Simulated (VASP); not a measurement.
# HfH2 (I4/mmm) in VASP: further runs, part 3 of 3

VASP 6.6.1. Earlier steps stand in the parts before.

**6. Single point, PBEsol**

INCAR

```
PREC = Accurate
ENCUT = 460
EDIFF = 1E-6
ISMEAR = 1
SIGMA = 0.05
LREAL = False
LASPH = True
NELM = 100
ALGO = Normal
ISIF = 2
LWAVE = False
LCHARG = False
GGA = PS
NBANDS = 13
ADDGRID = False
```

KPOINTS

```
Automatic mesh
0
Gamma
  14 14 14
```

POSCAR

```
HfH2
1.0
   -1.7390000000      1.7390000000      2.1805000000
    1.7390000000     -1.7390000000      2.1805000000
    1.7390000000      1.7390000000     -2.1805000000
Hf H
1 2
Direct
    0.0000000000      0.0000000000      0.0000000000
    0.2500000000      0.7500000000      0.5000000000
    0.7500000000      0.2500000000      0.5000000000
```

Potentials or basis: VASP PAW PBE potentials, release 64 (Hf_pv, H_s).

On the command line:

```
$ cat potpaw_PBE.64/Hf_pv/POTCAR potpaw_PBE.64/H_s/POTCAR > POTCAR
$ mpirun -np 1 vasp_std > vasp.out
```

OUTCAR:

```text
PREC = Accurate
   ENCUT = 460
   EDIFF = 1E-6
   ISMEAR = 1
   LREAL = False
   LASPH = True
   NELM = 100
   ISIF = 2
   GGA = PS

 Found    244 irreducible k-points:

 Following reciprocal coordinates:
            Coordinates               Weight
  0.000000  0.000000  0.000000      1.000000
  0.071429  0.000000 -0.000000      8.000000
  0.142857  0.000000 -0.000000      8.000000
  0.214286  0.000000 -0.000000      8.000000
  0.285714  0.000000  0.000000      8.000000
  0.357143  0.000000 -0.000000      8.000000
   k-points           NKPTS =    244   k-points in BZ     NKDIM =    244   number of bands    NBANDS=     13
   number of dos      NEDOS =    301   number of ions     NIONS =      3
   total plane-waves  NPLWV =  13824
   dimension x,y,z NGX =    24 NGY =   24 NGZ =   24
   dimension x,y,z NGXF=    48 NGYF=   48 NGZF=   48
   ions per type =               1   2
   NGX,Y,Z   is equivalent  to a cutoff of  12.14, 12.14, 12.14 a.u.
   NGXF,Y,Z  is equivalent  to a cutoff of  24.28, 24.28, 24.28 a.u.
 SYSTEM =  unknown system
   PREC   = accura    normal or accurate (medium, high low for compatibility)
   ISTART =      0    job   : 0-new  1-cont  2-samecut
   ICHARG =      2    charge: 1-file 2-atom 10-const
   ISPIN  =      1    spin polarized calculation?
   LNONCOLLINEAR =      F non collinear calculations
   LSORBIT =      F    spin-orbit coupling
   LASPH  =      T    aspherical Exc in radial PAW
   ENCUT  =  460.0 eV  33.81 Ry    5.81 a.u.   5.75  5.75  5.75*2*pi/ulx,y,z
   NELM   =    100;   NELMIN=  2; NELMDL= -5     # of ELM steps
   EDIFF  = 0.1E-05   stopping-criterion for ELM
   LREAL  =      F    real-space projection
   EDIFFG = 0.1E-04   stopping-criterion for IOM
   NSW    =      0    number of steps for IOM
   IBRION =     -1    ionic relax: 0-MD 1-quasi-New 2-CG
   NFREE  =      0    steps in history (QN), initial steepest desc. (CG)
   ISIF   =      2    stress and relaxation
   ISYM   =      2    0-nonsym 1-usesym 2-fastsym
   POTIM  = 0.5000    time-step for ionic-motion
   TEBEG  =    0.0;   TEEND  =   0.0 temperature during run
   PSTRESS=    0.0 pullay stress
   NELECT =      12.0000    total number of electrons
   NUPDOWN=      -1.0000    fix difference up-down
   EMIN   =  10.00;   EMAX   =-10.00  energy-range for DOS
   EFERMI =   0.00;   METHOD = LEGACY
   ISMEAR =     1;   SIGMA  =   0.05  broadening in eV -4-tet -1-fermi 0-gaus
   EFERMI_NEDOS =   21; number of points for ismear=-14 and -15
   IALGO  =     38    algorithm
   IMIX   =      4    mixing-type and parameters
     AMIX     =   0.40;   BMIX     =  1.00
     AMIX_MAG =   1.60;   BMIX_MAG =  1.00
  volume/ion in A,a.u.               =       8.79        59.33
  Fermi-wavevector in a.u.,A,eV,Ry     =   1.259109  2.379372 21.570088  1.585357
  Thomas-Fermi vector in A             =   2.392686
   LORBIT       =      0    0 simple, 1 ext, 2 COOP (PROOUT), +10 PAW based schemes
   GGA     = PS    functional components
   LHFCALC =     F    Hartree Fock is set to
   AEXX    =    0.0000 exact exchange contribution
   IVDW    =     0    specifies the selected vdW correction
   LEPSILON=     F    determine dielectric tensor
   LRPA    =     F    only Hartree local field effects (RPA)
 non-spin polarized calculation
 Methfessel and Paxton  Order N= 1 SIGMA  =   0.05
  energy-cutoff  :      460.00
  volume of cell :       26.38
 maximum number of plane-waves:       603
   NGX = 11   NGY = 11   NGZ = 11

 number of electron      11.9999999 magnetization

 Free energy of the ion-electron system (eV)
  ---------------------------------------------------
  ext. energy  EPLUGINS =         0.00000000
  ---------------------------------------------------
  free energy    TOTEN  =       -18.83965547 eV

  energy without entropy =      -18.83979110  energy(sigma->0) =      -18.83970068

 E-fermi :   5.2654     XC(G=0): -11.5316

 val. band max:        5.2262073029   @ k =   0.0714   0.0714  -0.0000
 cond. band min:       5.2797530554   @ k =  -0.0714   0.4286   0.0714
 fundamental gap:      0.0535457525
 Fermi energy:         5.2654111329

 k-point     1 :       0.0000    0.0000    0.0000
  band No.  band energies     occupation
      1     -25.7029      2.00000
      2     -25.7029      2.00000
      3     -25.6479      2.00000
      4      -6.0354      2.00000
      5       3.9806      2.00000
      6       4.7463      2.00000
      7       4.7463      2.00000
      8       5.5321     -0.00000
      9       7.0753      0.00000
     10       8.4110      0.00000
     11      16.6097      0.00000
     12      17.0544      0.00000
     13      17.0544      0.00000

 k-point     2 :       0.0714    0.0000   -0.0000
  band No.  band energies     occupation
      1     -25.7243      2.00000
      2     -25.7086      2.00000
      3     -25.6579      2.00000
      4      -5.8942      2.00000
      5       3.0070      2.00000
      6       4.8106      2.00000
      7       5.2005      2.06940
      8       6.2884      0.00000
      9       7.0320      0.00000
     10       8.3098      0.00000
     11      15.6518      0.00000
     12      17.3562      0.00000
     13      17.6612      0.00000

 k-point     3 :       0.1429    0.0000   -0.0000
  band No.  band energies     occupation
      1     -25.7991      2.00000
      2     -25.7247      2.00000
      3     -25.6703      2.00000
      4      -5.4902      2.00000
      5       1.8626      2.00000
      6       4.9381      2.00000
      7       5.4818     -0.00000
      8       7.0081      0.00000
      9       7.6932      0.00000
     10       8.1985      0.00000
     11      14.5136      0.00000
     12      17.6579      0.00000
     13      18.2083      0.00000

 k-point     4 :       0.2143    0.0000   -0.0000
  band No.  band energies     occupation
      1     -25.9135      2.00000
      2     -25.7479      2.00000
      3     -25.6795      2.00000
      4      -4.8856      2.00000
      5       0.9322      2.00000
      6       4.9604      2.00000
      7       5.7640     -0.00000
      8       7.2530      0.00000
      9       7.8152      0.00000
     10       9.3897      0.00000
     11      13.7051      0.00000
     12      17.2936      0.00000
     13      17.7540      0.00000

 k-point     5 :       0.2857    0.0000    0.0000
  band No.  band energies     occupation
      1     -26.0392      2.00000
      2     -25.7734      2.00000
      3     -25.6876      2.00000
      4      -4.1958      2.00000
      5       0.2877      2.00000
      6       4.8144      2.00000
      7       5.9183     -0.00000
      8       7.8836      0.00000
      9       7.9359      0.00000
     10      10.2261      0.00000
     11      13.6724      0.00000
     12      15.3452      0.00000
     13      17.6892      0.00000

 k-point     6 :       0.3571    0.0000   -0.0000
  band No.  band energies     occupation
      1     -26.1500      2.00000
      2     -25.7963      2.00000
      3     -25.6944      2.00000
      4      -3.5955      2.00000
      5      -0.0143      2.00000
      6       4.6142      2.00000
      7       5.8930     -0.00000
      8       8.3591      0.00000
      9       8.7654      0.00000
     10      10.1841      0.00000
     11      13.0556      0.00000
     12      15.2709      0.00000
     13      17.6854      0.00000

 [... further k-points ...]

------------------------ aborting loop because EDIFF is reached ----------------------------------------

  FORCE on cell =-STRESS in cart. coord.  units (eV):
  Direction    XX          YY          ZZ          XY          YZ          ZX
  --------------------------------------------------------------------------------------
  -------------------------------------------------------------------------------------
  Total       -0.8497773     -0.8497773     -1.0743071      0.0000000      0.0000000     -0.0000000
  in kB      -51.6179156    -51.6179156    -65.2565004      0.0000000      0.0000000     -0.0000000
  external PRESSURE =     -56.1641105 kB  Pullay stress =       0.0000000 kB

 VOLUME and BASIS-vectors are now :
 -----------------------------------------------------------------------------
  energy-cutoff  :      460.00
  volume of cell :       26.38
      direct lattice vectors                 reciprocal lattice vectors
    -1.739000000  1.739000000  2.180500000     0.000000000  0.287521564  0.229305205
     1.739000000 -1.739000000  2.180500000     0.287521564  0.000000000  0.229305205
     1.739000000  1.739000000 -2.180500000     0.287521564  0.287521564  0.000000000

 POSITION                                       TOTAL-FORCE (eV/Angst)
 -----------------------------------------------------------------------------------
      0.00000      0.00000      0.00000         0.000000     -0.000000     -0.000000
      1.73900     -0.00000      1.09025        -0.000000     -0.000000      0.000000
     -0.00000      1.73900      1.09025         0.000000      0.000000     -0.000000
 -----------------------------------------------------------------------------------
    total drift:                                0.000000      0.000000      0.000000

  FREE ENERGIE OF THE ION-ELECTRON SYSTEM (eV)
  ---------------------------------------------------
  free  energy   TOTEN  =       -18.8396554682 eV

  energy  without entropy=      -18.8397910992  energy(sigma->0) =      -18.83970068
```

stdout:

```text
POSCAR found type information on POSCAR HfH
 POSCAR found :  2 types and       3 ions
 scaLAPACK will be used
 -----------------------------------------------------------------------------
|                                                                             |
|                                                                             |
|     You enforced a specific xc type in the INCAR file but a different       |
|     I HOPE YOU KNOW WHAT YOU ARE DOING!                                     |
|                                                                             |
 -----------------------------------------------------------------------------

 LDA part: xc-table for (Slater+PW92), standard interpolation
 POSCAR, INCAR and KPOINTS ok, starting setup
 FFT: planning ... GRIDC
 FFT: planning ... GRID_SOFT
 FFT: planning ... GRID
 WAVECAR not read
 entering main loop
```

Wall time 18 s (1 thread of Intel Xeon 6975P-C (Granite Rapids), shared host); peak memory 0.19 GiB.

These settings aren't checked as converged: the numbers below hold their error.

What came out:

```
Free energy            : -18.8397 eV
Pressure               : -5.6 GPa
Band gap on the k mesh : none (metal or under the smearing width)
```

Caveat: the PAW data sets were made with another functional, which shifts forces and pressure a little.

**7. For comparison**

An earlier run on the cell as given: functional PBE; potentials or basis VASP PAW PBE potentials, release 64 (Hf_pv, H); cutoff 520 eV; k mesh 11 × 11 × 11; occupations fermi-dirac, width 0.05 eV; no spin polarisation.

- Pressure: -1.3 GPa
- Band gap on the k mesh: none (metal or under the smearing width)
